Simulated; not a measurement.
**ZnS: how well frozen cores do**

The same cell of ZnS is computed with full-potential LAPW, frozen-core PAW and datasets made for this crystal, to set the results side by side.

Program: an electronic-structure code. Level of theory: DFT PBEsol, scalar-relativistic. These are calculated values, not measurements.

**What was measured.**

From a printed reference work, monograph, for a bulk crystal of ZnS at 4 K: band gap 3.911 eV (direct).

The runs below are set against these values where they give the same quantity.

### Step 1. The structure to begin with

It takes space group P6_3mc (No. 186, hexagonal). The conventional cell has a = 3.811 Å, b = 3.811 Å, c = 6.234 Å, α = 90.00°, β = 90.00°, γ = 120.00°. Around Zn (site symmetry 3m) lie 4 S at 2.31 to 2.40 Å. S (site symmetry 3m) has 4 Zn at 2.31 to 2.40 Å as nearest neighbours.

Structure file:

```cif
data_structure
_symmetry_space_group_name_H-M 'P 1'
_symmetry_Int_Tables_number 1
_cell_length_a 3.8110
_cell_length_b 3.8110
_cell_length_c 6.2340
_cell_angle_alpha 90.000
_cell_angle_beta 90.000
_cell_angle_gamma 120.000
_cell_volume 78.41
loop_
_atom_site_label
_atom_site_type_symbol
_atom_site_fract_x
_atom_site_fract_y
_atom_site_fract_z
_atom_site_occupancy
Zn1 Zn 0.33333 0.66667 0.00000 1
Zn2 Zn 0.66667 0.33333 0.50000 1
S1 S 0.33333 0.66667 0.38500 1
S2 S 0.66667 0.33333 0.88500 1
```

Structure: COD 9008878, as refined from experiment and not relaxed.

Atoms are numbered in the order of the input: Zn1, Zn2, S3, S4.

### Step 2. Full-potential LAPW

input.yaml

```yaml
crystal:
  lattice:
    - [3.8109987816, 0.0, 0.0]
    - [-1.9054993908, 3.3004217586, 0.0]
    - [0.0, 0.0, 6.234]
  atoms:
    - { symbol: Zn, position: [0.3333333333, 0.6666666667, 0.0] }
    - { symbol: Zn, position: [0.6666666667, 0.3333333333, 0.5] }
    - { symbol: S, position: [0.3333333333, 0.6666666667, 0.385] }
    - { symbol: S, position: [0.6666666667, 0.3333333333, 0.885] }
kpoints:
  mp_grid: { grid: [8, 8, 5] }
  band_path:
    path:
      - [0.0, 0.0, 0.0]
      - [0.5, 0.0, 0.0]
      - [0.3333333333, 0.3333333333, 0.0]
      - [0.0, 0.0, 0.0]
      - [0.0, 0.0, 0.5]
      - [0.5, 0.0, 0.5]
      - [0.3333333333, 0.3333333333, 0.5]
      - [0.0, 0.0, 0.5]
      - [0.5, 0.0, 0.5]
    npoints: 14
scf:
  occupations: { method: fermi_dirac, width: 0.03 }
hamiltonian:
  xc: pbesol
  pseudopotentials: { kind: all_electron, lapw: { basis_error: 0.001 } }
output:
  forces: true
  stress: true
  eigenvalues: true
  fatbands: true
  populations: true
  dos: { projected: true, de: 0.2, e_range: [-14, 8] }
```

On the command line:

```bash
$ dft run input.yaml --threads 1 --pin off --max-ram 6144MiB --backend cpu --events-out ev --progress --plain --runs-dir out
```

The program printed:

```text
Zn: projections on atomic orbitals take those of the free atom 1s2 2s2 2p6 3s2 3p6 3d10 4s2, of charge +0.00 (hamiltonian.pseudopotentials.projection_atoms)
S: projections on atomic orbitals take those of the free atom 1s2 2s2 2p6 3s2 3p4, of charge +0.00 (hamiltonian.pseudopotentials.projection_atoms)
LAPW: plane waves up to 8.703 Å⁻¹, error target 1.0e-3 eV per atom; small_component_spin mean_spin; S in spheres of 1.028 Å, 14 of its electrons in bands, Dirac shells []; Zn in spheres of 1.286 Å, 20 of its electrons in bands, Dirac shells []
Engine: dft
Pseudopotentials: kind: all_electron
Pseudopotential: Zn, LAPW, valence charge 20, Koelling and Harmon's equation, gaussian nucleus
Pseudopotential: S, LAPW, valence charge 14, Koelling and Harmon's equation, gaussian nucleus
Functional definition: PBEsol
  exchange = pbesol_x
  correlation = pbesol_c
Crystal: 4 atoms, lattice volume = 78.411 Å³
Basis set: ecut = 288.56909919064856 eV, 869 PW (Γ), exchange–correlation at level 2
Bands: 41, of which v1, the nominal top of the filled ones, is band 34 counted from 1 (33 counted from 0)
Symmetry: 12 space group operations
Space group: P63mc (ITA 186), of the structure as read, at distance tolerance 4.3e-5 Å
k-points: 30 of 320 (time reversal used)
Non-local potential: Zn, projectors of the file, none
Non-local potential: S, projectors of the file, none
Initial density: superposition of atomic densities (chi_scale 0.1, normalization cell, long waves kept (reshape's long-wave potential 0.00 eV rms))
Initial wavefunctions: plane waves of lowest kinetic energy (no species holds an atomic orbital)
Functional: x = pbesol(κ = 0.804, μ = 0.12345679012345678), c = pbesol(β = 0.046)
iter 1 solved again at ethr=2.75e-3 eV; its pass at ethr=1.00e-1 eV (dr2=1.87e0 eV) is discarded
SCF iter   1: F=—  HF=-119364.945041 eV  |F-HF|=—  |Δ(HF+E_count)|=         —  Δρ=3.88e-2  dr2=1.87e0  ethr=2.75e-3  ⟨swp⟩=2.0  Hψ=8340  notcnv=0
preconditioner: auto → Resta (q_TF=auto, 2.664 Å⁻¹)  ε∞=6.1  [insulator: Δε(μ)=2.358 eV  Ē_g=11.187 eV  σ=0.030 eV  W_gap=1.00  n_scr=22 (ndim 8)  ℏωp=25.2 eV  f_vac=0.104  D(μ)=0.00/eV (n_scr^D=0)  ε∞_Penn≈6.1]
SCF iter   2: F=—  HF=-119364.299926 eV  |F-HF|=—  |Δ(HF+E_count)|=   6.45e-1  Δρ=1.75e-2  dr2=3.31e-1  ethr=2.75e-3  ⟨swp⟩=2.9  Hψ=3631  notcnv=0
SCF iter   3: F=—  HF=-119364.177505 eV  |F-HF|=—  |Δ(HF+E_count)|=   1.22e-1  Δρ=1.25e-2  dr2=1.77e-1  ethr=4.87e-4  ⟨swp⟩=2.0  Hψ=3576  notcnv=0
SCF iter   4: F=—  HF=-119364.102896 eV  |F-HF|=—  |Δ(HF+E_count)|=   7.46e-2  Δρ=5.14e-3  dr2=2.45e-2  ethr=2.60e-4  ⟨swp⟩=2.4  Hψ=3596  notcnv=0
iter 5 solved again at ethr=1.39e-6 eV; its pass at ethr=3.60e-5 eV (dr2=9.43e-4 eV) is discarded
SCF iter   5: F=—  HF=-119364.104606 eV  |F-HF|=—  |Δ(HF+E_count)|=         —  Δρ=9.84e-4  dr2=9.39e-4  ethr=1.39e-6  ⟨swp⟩=2.0  Hψ=6102  notcnv=0
the basis was enlarged: its passes take 3.6 MiB over the memory plan, 1 of 1 planned eigensolver slots
SCF iter   6: F=—  HF=-119364.105448 eV  |F-HF|=—  |Δ(HF+E_count)|=   8.42e-4  Δρ=3.53e-4  dr2=1.46e-4  ethr=1.38e-6  ⟨swp⟩=3.0  Hψ=3455  notcnv=0
SCF iter   7: F=—  HF=-119364.105688 eV  |F-HF|=—  |Δ(HF+E_count)|=   2.40e-4  Δρ=8.44e-5  dr2=9.85e-6  ethr=2.14e-7  ⟨swp⟩=3.0  Hψ=3649  notcnv=0
SCF iter   8: F=—  HF=-119364.105707 eV  |F-HF|=—  |Δ(HF+E_count)|=   1.90e-5  Δρ=2.31e-5  dr2=6.37e-7  ethr=1.45e-8  ⟨swp⟩=3.0  Hψ=3705  notcnv=0
SCF iter   9: F=-119364.105708 eV  HF=-119364.105708 eV  |F-HF|=4.57e-8  |Δ(HF+E_count)|=   2.54e-7  Δρ=4.39e-6  dr2=2.00e-8  ethr=9.37e-10  ⟨swp⟩=3.0  Hψ=3593  notcnv=0
SCF 1 converged in 9 iterations: F = -119364.105708 eV  dr2 = 2.00e-8
NSCF: frozen V_eff on 113 k-points
SCF converged after 9 iterations
Free energy (F): -119364.105708 eV
Harris-Foulkes:  -119364.105708 eV  (|F-HF|=4.57e-8)
Internal energy: -119364.105708 eV  (E = F + TS)
E sigma→0 (E₀):  -119364.105708 eV
Fermi energy:    8.374170 eV
--- Per-component energies (eV) ---
  E_band       = -3757.844801
  E_kinetic    = 121238.826717
  E_xc         = -5184.306269
  E_electrostatic = -235418.626156  (all electrons and nuclei)
  E_smearing   = -0.000000  (= −TS)
  E_closure    = 0.000000  (closes the sum)
  E_atoms      = -119348.991226  (free atoms, spherical and without spin; not in F)
  Σ components = -119364.105708   (vs F -119364.105708, Δ=0.00e0)
  Basis errors (estimates in eV, not in F): energy 4.5e-4 per atom: plane waves 4.1e-4 (2.5e-4 summed), levels above the bands 1.4e-92, relativity 9.8e-9, radial functions 3.9e-5, core shells 3.1e-11; eigenvalues (radial functions only) 1.1e-6; not estimated: angular momenta, meshes, grids; target (lapw.basis_error) 1.0e-3; muffin-tin radii S 1.028 Å, Zn 1.286 Å
--- Forces (eV/Å), atoms counted from 1 ---
  atom   1  Zn     0.00000000     0.00000000     0.30618231
  atom   2  Zn     0.00000000    -0.00000000     0.30618231
  atom   3  S     -0.00000000     0.00000000    -0.30618430
  atom   4  S      0.00000000    -0.00000000    -0.30618430
  max |Σ_I F_I| component: 3.98e-6 eV/Å
--- Stress (GPa, compression-positive) ---
       -0.673810      -0.000000       0.000000
       -0.000000      -0.673810       0.000000
        0.000000       0.000000      -2.495168
  P = ⅓ Tr σ = -1.2809 GPa (-12.809 kbar)
--- Band table (eV; the first three rows and the last of 30) ---
  k-point 0: bands = ["-196.9877", "-196.9877", "-142.0426", "-142.0426", "-142.0426", "-142.0426", "-142.0361", "-142.0361", "-117.2684", "-117.2684", "-71.6015", "-71.6013", "-71.5973", "-71.5973", "-71.5973", "-71.5973", "-5.9025", "-4.9619", "0.8980", "0.8980", "0.9616", "0.9616", "0.9720", "1.3778", "1.3778", "1.4591", "1.4591", "1.6151", "2.0755", "6.4342", "6.4342", "7.2911", "7.2911", "7.3036", "9.4165", "10.1815", "13.4829", "13.4829", "13.7893", "14.8048", "14.8048"]
  k-point 1: bands = ["-196.9877", "-196.9877", "-142.0426", "-142.0426", "-142.0426", "-142.0426", "-142.0361", "-142.0361", "-117.2684", "-117.2684", "-71.6015", "-71.6013", "-71.5973", "-71.5973", "-71.5973", "-71.5973", "-5.8253", "-5.0674", "0.9017", "0.9017", "0.9530", "0.9530", "0.9665", "1.2820", "1.3875", "1.3875", "1.4533", "1.4533", "2.7346", "6.5100", "6.5100", "6.5101", "7.2024", "7.2024", "10.0909", "10.2887", "13.5141", "13.5361", "13.5361", "14.5765", "14.5765"]
  k-point 2: bands = ["-196.9877", "-196.9877", "-142.0426", "-142.0426", "-142.0426", "-142.0426", "-142.0361", "-142.0361", "-117.2684", "-117.2684", "-71.6015", "-71.6014", "-71.5973", "-71.5973", "-71.5973", "-71.5973", "-5.6127", "-5.3251", "0.9137", "0.9137", "0.9332", "0.9332", "0.9711", "1.0473", "1.4109", "1.4109", "1.4361", "1.4361", "3.8579", "5.1753", "6.7137", "6.7137", "6.9777", "6.9777", "10.5671", "10.7183", "13.5568", "13.7403", "13.7403", "14.1232", "14.1232"]
  k-point 29: bands = ["-196.9877", "-196.9877", "-142.0426", "-142.0426", "-142.0426", "-142.0426", "-142.0361", "-142.0361", "-117.2684", "-117.2684", "-71.6014", "-71.6014", "-71.5974", "-71.5974", "-71.5974", "-71.5974", "-4.7232", "-4.6788", "1.0288", "1.0794", "1.0883", "1.1492", "1.2640", "1.2664", "1.3889", "1.3917", "1.6931", "1.7396", "2.4419", "2.5727", "4.0828", "4.5685", "5.8037", "6.0418", "11.6178", "11.9471", "13.1984", "13.6350", "14.3107", "14.8246", "16.6032"]
--- Löwdin populations: 4 sites ---
  site symbol       q [e]
     0     Zn     28.7292
     1     Zn     28.7292
     2      S     17.0509
     3      S     17.0509
  spilling = 0.004781 (of n_electrons = 92.000000)
```

Run time: 27 s. Hardware: 1 thread of AMD EPYC 9R45 (Zen 5), shared host; peak memory 0.45 GiB.

This run gives: pressure -1.28 GPa; gap 2.11 eV, direct at Γ; largest force 0.306 eV/Å.

Levels at the path's labelled points, in eV from the valence-band top:

| point | band 31 | band 32 | band 33 | band 34 | band 35 | band 36 | band 37 |
| --- | --- | --- | --- | --- | --- | --- | --- |
| Γ | -0.87 | -0.01 | -0.01 | 0.00 | 2.11 | 2.88 | 6.18 |
| M | -3.20 | -2.28 | -1.59 | -0.99 | 3.48 | 4.16 | 5.04 |
| K | -3.93 | -2.25 | -2.25 | -2.25 | 4.30 | 5.86 | 5.86 |
| Γ | -0.87 | -0.01 | -0.01 | 0.00 | 2.11 | 2.88 | 6.18 |
| A | -0.46 | -0.46 | -0.46 | -0.46 | 3.40 | 3.40 | 6.61 |
| L | -1.68 | -1.68 | -1.55 | -1.55 | 3.48 | 3.48 | 5.02 |
| H | -3.16 | -3.16 | -1.27 | -1.27 | 4.42 | 4.42 | 6.32 |
| A | -0.46 | -0.46 | -0.46 | -0.46 | 3.40 | 3.40 | 6.61 |
| L | -1.68 | -1.68 | -1.55 | -1.55 | 3.48 | 3.48 | 5.02 |

States per cell in windows of 1 eV (zero at the valence-band top; grid of 0.20 eV, so sharp peaks spill over the borders):

| from | to | total | Zn 3d | S 3p | Zn 4s |
| --- | --- | --- | --- | --- | --- |
| -10 | -9 | 0.00 | 0.00 | 0.00 | 0.00 |
| -9 | -8 | 0.00 | 0.00 | 0.00 | 0.00 |
| -8 | -7 | 0.00 | 0.00 | 0.00 | 0.00 |
| -7 | -6 | 11.28 | 9.93 | 1.16 | 0.17 |
| -6 | -5 | 8.73 | 8.45 | 0.12 | 0.07 |
| -5 | -4 | 2.54 | 0.50 | 1.34 | 0.57 |
| -4 | -3 | 1.44 | 0.22 | 0.95 | 0.15 |
| -3 | -2 | 2.61 | 0.25 | 2.11 | 0.09 |
| -2 | -1 | 3.86 | 0.32 | 3.31 | 0.04 |
| -1 | 0 | 1.54 | 0.14 | 1.35 | 0.00 |
| 0 | 1 | 0.00 | 0.00 | 0.00 | 0.00 |
| 1 | 2 | 0.00 | 0.00 | 0.00 | 0.00 |
| 2 | 3 | 0.02 | 0.00 | 0.00 | 0.01 |
| 3 | 4 | 1.20 | 0.00 | 0.19 | 0.46 |
| 4 | 5 | 2.63 | 0.01 | 0.48 | 0.89 |
| 5 | 6 | 2.60 | 0.01 | 0.29 | 0.38 |
| 6 | 7 | 2.31 | 0.00 | 0.16 | 0.19 |

### Step 3. Frozen-core PAW

input.yaml: that of step 2 with these lines changed.

```diff
@@ -28,3 +28,3 @@
   xc: pbesol
-  pseudopotentials: { kind: all_electron, lapw: { basis_error: 0.001 } }
+  pseudopotentials: { kind: paw }
 output:
@@ -33,4 +33,9 @@
   eigenvalues: true
-  fatbands: true
+  efg: { contact_densities: true }
   populations: true
+  bader: true
   dos: { projected: true, de: 0.2, e_range: [-14, 8] }
+  write_density: true
+  write_potential: true
+  elf: true
+  volumetric_format: npy
```

On the command line:

```bash
$ dft run input.yaml --threads 1 --pin off --max-ram 6144MiB --backend cpu --events-out ev --progress --plain --runs-dir out
```

The program printed:

```text
Engine: dft
Pseudopotentials: kind: paw
Pseudopotential: Zn, paw, valence charge 12, recommended cutoff 420 eV (normal)
Pseudopotential: S, paw, valence charge 6, recommended cutoff 420 eV (normal)
Functional definition: PBEsol
  exchange = pbesol_x
  correlation = pbesol_c
Crystal: 4 atoms, lattice volume = 78.411 Å³
Basis set: ecut = 420 eV, 1521 PW (Γ), exchange–correlation on 54×54×90 points (8 copies of the dense FFT grid, shifted against one another)
Bands: 22, of which v1, the nominal top of the filled ones, is band 18 counted from 1 (17 counted from 0)
Symmetry: 12 space group operations
Space group: P63mc (ITA 186), of the structure as read, at distance tolerance 4.3e-5 Å
k-points: 30 of 320 (time reversal used)
Non-local potential: Zn, projectors of the file, l = 0: 2, l = 1: 2, l = 2: 3, l = 3: 1
Non-local potential: S, projectors of the file, l = 0: 2, l = 1: 2, l = 2: 2
PAW form: soft (Blöchl's): semilocal exchange-correlation on the pseudo side does not see the compensation charge
PAW frozen core: Zn, regenerated for the run's functional, and the local potential with it (the file was generated under x = pbe(κ = 0.804, μ = 0.2195149727645171), c = pbe(β = 0.06672455060314922))
PAW frozen core: S, regenerated for the run's functional, and the local potential with it (the file was generated under x = pbe(κ = 0.804, μ = 0.2195149727645171), c = pbe(β = 0.06672455060314922))
PAW one-centre angular grid: Zn, 590 points (default); XC on 64 Gauss nodes
PAW one-centre angular grid: S, 110 points (default); XC on 64 Gauss nodes
Initial density: superposition of atomic densities (neutral atoms: chi_scale 0, normalization atom), corrected by the library's trained network
Initial wavefunctions: pseudopotential atomic-orbital guess
Functional: x = pbesol(κ = 0.804, μ = 0.12345679012345678), c = pbesol(β = 0.046)
SCF iter   1: F=—  HF=-8334.850754 eV  |F-HF|=—  |Δ(HF+E_count)|=         —  Δρ=5.36e-3  dr2=2.59e-2  ethr=1.77e-3  ⟨swp⟩=6.0  Hψ=3198  notcnv=0
preconditioner: auto → Resta (q_TF=auto, 2.396 Å⁻¹)  ε∞=6.7  [insulator: Δε(μ)=2.059 eV  Ē_g=10.556 eV  σ=0.030 eV  W_gap=1.00  n_scr=22 (ndim 8)  ℏωp=25.2 eV  f_vac=0.040  D(μ)=0.00/eV (n_scr^D=0)  ε∞_Penn≈6.7]
SCF iter   2: F=—  HF=-8334.844309 eV  |F-HF|=—  |Δ(HF+E_count)|=   6.44e-3  Δρ=2.00e-3  dr2=5.37e-3  ethr=7.19e-5  ⟨swp⟩=2.6  Hψ=1491  notcnv=0
SCF iter   3: F=—  HF=-8334.843330 eV  |F-HF|=—  |Δ(HF+E_count)|=   9.79e-4  Δρ=1.50e-3  dr2=1.19e-3  ethr=1.49e-5  ⟨swp⟩=2.0  Hψ=1277  notcnv=0
SCF iter   4: F=—  HF=-8334.842870 eV  |F-HF|=—  |Δ(HF+E_count)|=   4.60e-4  Δρ=3.86e-4  dr2=1.19e-4  ethr=3.30e-6  ⟨swp⟩=2.1  Hψ=1055  notcnv=0
SCF iter   5: F=—  HF=-8334.842927 eV  |F-HF|=—  |Δ(HF+E_count)|=   5.71e-5  Δρ=8.39e-5  dr2=8.81e-6  ethr=3.30e-7  ⟨swp⟩=3.0  Hψ=1261  notcnv=0
SCF iter   6: F=—  HF=-8334.842906 eV  |F-HF|=—  |Δ(HF+E_count)|=   2.11e-5  Δρ=3.97e-5  dr2=1.06e-6  ethr=2.45e-8  ⟨swp⟩=2.0  Hψ=1200  notcnv=0
SCF iter   7: F=-8334.842907 eV  HF=-8334.842907 eV  |F-HF|=7.17e-8  |Δ(HF+E_count)|=   1.19e-6  Δρ=7.26e-6  dr2=4.94e-8  ethr=2.78e-10  ⟨swp⟩=6.4  Hψ=4678  notcnv=0
SCF 1 converged in 7 iterations: F = -8334.842907 eV  dr2 = 4.94e-8
NSCF: frozen V_eff on 113 k-points
SCF converged after 7 iterations
Free energy (F): -8334.842907 eV
Harris-Foulkes:  -8334.842907 eV  (|F-HF|=7.17e-8)
Internal energy: -8334.842907 eV  (E = F + TS)
E sigma→0 (E₀):  -8334.842907 eV
Fermi energy:    6.835800 eV
--- Per-component energies (eV) ---
  E_band       = 7.477942
  E_kinetic    = 476.363316
  E_local      = -4082.987383  (includes V_loc(G=0)·N_el)
  E_nonlocal   = 1288.136583
  E_hartree    = 1704.341888
  E_xc         = -463.676943
  E_vxc        = -279.910668  (∫ρ·V_xc dr)
  E_paw        = -4750.574292  (= ΣΔE_a)
  E_vpaw       = -802.815924  (= ΣTr[D̂ρ^β])
  E_aug_tail   = -0.000741  (compensation charges beyond the density's cutoff)
  E_ewald      = -2508.163944
  E_core_change = 1.718608  (= ΣΔE_core)
  E_smearing   = -0.000000  (= −TS)
  E_closure    = 0.000000  (closes the sum)
  Σ components = -8334.842907   (vs F -8334.842907, Δ=0.00e0)
--- Forces (eV/Å), atoms counted from 1 ---
  atom   1  Zn     0.00000000    -0.00000000     0.30643731
  atom   2  Zn    -0.00000000     0.00000000     0.30643731
  atom   3  S     -0.00000000    -0.00000000    -0.30642466
  atom   4  S     -0.00000000     0.00000000    -0.30642466
  max |Σ_I F_I| component: 2.53e-5 eV/Å
--- Stress (GPa, compression-positive) ---
       -0.679801       0.000000       0.000000
        0.000000      -0.679801      -0.000000
        0.000000      -0.000000      -2.505346
  P = ⅓ Tr σ = -1.2883 GPa (-12.883 kbar)
--- PAW observables at the nuclei: V_zz in 10²¹ V/m², potentials from the cell's mean, atoms counted from 1 ---
  atom   1  Zn V_zz =    +1.785842   η = 0.0000   by run symmetry: allowed
            electrostatic potential = -3941.505429 V   contact ρ = 166267.635408 e/Å³
  atom   2  Zn V_zz =    +1.785842   η = 0.0000   by run symmetry: allowed
            electrostatic potential = -3941.505429 V   contact ρ = 166267.635408 e/Å³
  atom   3  S  V_zz =    -0.592019   η = 0.0000   by run symmetry: allowed
            electrostatic potential = -1632.876004 V   contact ρ = 19698.047656 e/Å³
  atom   4  S  V_zz =    -0.592019   η = 0.0000   by run symmetry: allowed
            electrostatic potential = -1632.876004 V   contact ρ = 19698.047656 e/Å³
--- Band table (eV; the first three rows and the last of 30) ---
  k-point 0: bands = ["-7.4418", "-6.5004", "-0.6398", "-0.6398", "-0.5762", "-0.5762", "-0.5658", "-0.1597", "-0.1597", "-0.0784", "-0.0784", "0.0767", "0.5363", "4.8968", "4.8968", "5.7545", "5.7545", "5.7669", "7.8765", "8.6416", "11.9435", "11.9435"]
  k-point 1: bands = ["-7.3646", "-6.6062", "-0.6362", "-0.6362", "-0.5847", "-0.5847", "-0.5714", "-0.2565", "-0.1500", "-0.1500", "-0.0842", "-0.0842", "1.1958", "4.9726", "4.9726", "4.9728", "5.6657", "5.6657", "8.5510", "8.7487", "11.9744", "11.9968"]
  k-point 2: bands = ["-7.1519", "-6.8641", "-0.6242", "-0.6242", "-0.6046", "-0.6046", "-0.5668", "-0.4909", "-0.1265", "-0.1265", "-0.1014", "-0.1014", "2.3195", "3.6376", "5.1765", "5.1765", "5.4407", "5.4407", "9.0269", "9.1781", "12.0170", "12.2011"]
  k-point 29: bands = ["-6.2617", "-6.2173", "-0.5091", "-0.4584", "-0.4495", "-0.3887", "-0.2739", "-0.2715", "-0.1487", "-0.1459", "0.1551", "0.2015", "0.9028", "1.0337", "2.5437", "3.0298", "4.2653", "4.5036", "10.0789", "10.4080", "11.6599", "12.0960"]
--- Löwdin populations: 4 sites ---
  site symbol       q [e]
     0     Zn     10.7259
     1     Zn     10.7259
     2      S      7.0696
     3      S      7.0696
  spilling = 0.011363 (of n_electrons = 36.000000)
--- Bader charges: 4 sites ---
  site symbol  charge [e]  shift [e]
     0     Zn      0.8630     0.0034
     1     Zn      0.8630     0.0034
     2      S     -0.8631     0.0034
     3      S     -0.8630     0.0034
  estimated error of the sums over rays = 3.8e-4 e
```

It took 25 s on 1 thread of AMD EPYC 9R45 (Zen 5), shared host; peak memory 0.46 GiB.

Result: pressure -1.29 GPa; gap 2.11 eV, direct at Γ; largest force 0.306 eV/Å; Vzz Zn1 1.79 (η = 0.00), S3 -0.59 (η = 0.00) (10²¹ V/m²).

| atom | Bader charge (e) | basin volume (Å³) |
| --- | --- | --- |
| Zn1 | +0.86 | 13.74 |
| S3 | -0.86 | 25.47 |

Density in a lattice plane of the grid's cell (edges 3.81 and 6.23 Å, at 0.333 of the third edge), which holds Zn and S.

Ten even steps from '0' (0.03 e/Å³) to '9' (37.50 e/Å³):
```
00000000000000
00000000000000
00000000000000
00000000000000
00000000000000
00000000000000
00000000000000
00000000000000
00000000133000
00000000397100
00000000133000
00000000000000
00000000000000
00000000000000
00000000000000
00000000000000
00000000000000
00000000000000
00000000000000
00000000000000
```
Columns run along the first of these edges and rows up along the second, over one cell in 14 and 20 even steps from the bottom left corner. Atoms in the plane (fractional): Zn at (0.67, 0.50), S at (0.67, 0.89).

ELF in the same plane.

Ten even steps from '0' (0.00) to '9' (0.89):
```
52113699745898
62113799401698
62113798512698
52013689888997
31001478999986
10000245666653
10000112222221
11111111101111
23433221000011
35665321000012
57776421000012
67877522111123
67777531122123
56666421111113
34554210000001
12222100000000
11111000111100
11111123455432
21111357888764
32112479988997
```
Columns run along the first of these edges and rows up along the second, over one cell in 14 and 20 even steps from the bottom left corner. Atoms in the plane (fractional): Zn at (0.67, 0.50), S at (0.67, 0.89).

Both are smooth fields of the valence electrons: close to the nuclei they are not physical.

Outside the cores ELF peaks at 0.89 on the S–Zn line, 0.8 Å from S.

(Part 1 of 2 ends here.)
